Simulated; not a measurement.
# As3Ir: the band gap up the ladder of functionals

One table from this session's results is given with a row withheld; the runs are named, their logs left out.

Program: an electronic-structure code. PAW datasets, plane waves. No spin polarisation and no zero-point or thermal motion.

## Starting point

The cell was relaxed beforehand with r2SCAN.

Space group Im-3 (No. 204), cubic; a = 8.515 Å in the conventional setting, 19.29 Å³ an atom. As has 2 Ir at 2.45 Å and 2 As at 2.47–2.59 Å; Ir has 6 As at 2.45 Å.

Coordinates:

```cif
data_structure
_symmetry_space_group_name_H-M 'Im-3'
_symmetry_Int_Tables_number 204
_cell_length_a 8.5146
_cell_length_b 8.5146
_cell_length_c 8.5146
_cell_angle_alpha 90.000
_cell_angle_beta 90.000
_cell_angle_gamma 90.000
_cell_volume 617.30
loop_
_atom_site_label
_atom_site_type_symbol
_atom_site_symmetry_multiplicity
_atom_site_Wyckoff_symbol
_atom_site_fract_x
_atom_site_fract_y
_atom_site_fract_z
_atom_site_occupancy
As1 As 24 g 0.34789 0.14507 0.00000 1
Ir1 Ir 8 c 0.25000 0.25000 0.25000 1
```

Set-up of the first run:

input.yaml

```yaml
crystal:
  lattice:
    - [-4.2573072149, 4.2573072149, 4.2573072149]
    - [4.2573072149, -4.2573072149, 4.2573072149]
    - [4.2573072149, 4.2573072149, -4.2573072149]
  atoms:
    - { symbol: As, position: [0.1450669224, 0.3478860387, 0.4929529612] }
    - { symbol: As, position: [0.6521139613, 0.7971808837, 0.1450669224] }
    - { symbol: As, position: [0.2028191163, 0.8549330776, 0.3478860387] }
    - { symbol: As, position: [0.6521139613, 0.5070470388, 0.8549330776] }
    - { symbol: As, position: [0.7971808837, 0.1450669224, 0.6521139613] }
    - { symbol: As, position: [0.3478860387, 0.2028191163, 0.8549330776] }
    - { symbol: As, position: [0.5070470388, 0.8549330776, 0.6521139613] }
    - { symbol: As, position: [0.4929529612, 0.1450669224, 0.3478860387] }
    - { symbol: As, position: [0.3478860387, 0.4929529612, 0.1450669224] }
    - { symbol: As, position: [0.1450669224, 0.6521139613, 0.7971808837] }
    - { symbol: As, position: [0.8549330776, 0.3478860387, 0.2028191163] }
    - { symbol: As, position: [0.8549330776, 0.6521139613, 0.5070470388] }
    - { symbol: Ir, position: [0.5, 0.5, 0.5] }
    - { symbol: Ir, position: [0.5, 0.0, 0.0] }
    - { symbol: Ir, position: [0.0, 0.5, 0.0] }
    - { symbol: Ir, position: [0.0, 0.0, 0.5] }
kpoints:
  mp_grid: { grid: [4, 4, 4] }
  band_path:
    path:
      - [[0.0, 0.0, 0.0], [0.5, -0.5, 0.5], [5.552839515756e-18, -5.552839515756e-18, 0.5], [0.0, 0.0, 0.0], [0.25, 0.25, 0.25], [0.5, -0.5, 0.5]]
      - [[0.25, 0.25, 0.25], [5.552839515756e-18, -5.552839515756e-18, 0.5]]
    npoints: 10
hamiltonian:
  xc: pbe
scf:
  occupations: { method: fermi_dirac, width: 0.02 }
  n_extra_bands: 8
output:
  forces: true
  stress: true
  eigenvalues: true
  write_density: true
  write_potential: true
  elf: true
  volumetric_format: npy
```

Among the steps run: PBE bands along the symmetry lines; Single point with r2SCAN; Single point with HSE06; PBE+SOC.

One of the session's tables, all rows but one given; the rest of the session is left out.

```
  level  gap (eV)
    PBE         ?
 r2SCAN      0.39
  HSE06      0.76
PBE+SOC      0.17
```

Q: Estimate the row for PBE from the others.

As computed: gap (eV): 0.15. In the column «gap (eV)» it is the lowest.

In words: The gap runs from 0.15 eV (PBE) to 0.76 eV (HSE06). Against HSE06, PBE is short by 0.61 eV, at 19 % of it, and r2SCAN 52 %. The levels disagree on whether the gap is direct.

To keep in mind: Warnings in the runs' records: stress scf threshold loose, stress exchange threshold loose.

Run times: 4 timed runs behind this (inputs of 16 atoms) needed 13 s to 5 min of wall time each, on one NVIDIA H100 GPU, with 2 threads of AMD EPYC 7R13 (Zen 3). For example: PBE band structure, 13 s; r2SCAN single point, 19 s; HSE06 single point, 5 min. This isn't a like-for-like benchmark. The hosts were shared, so the times are rough. The program was a development build.
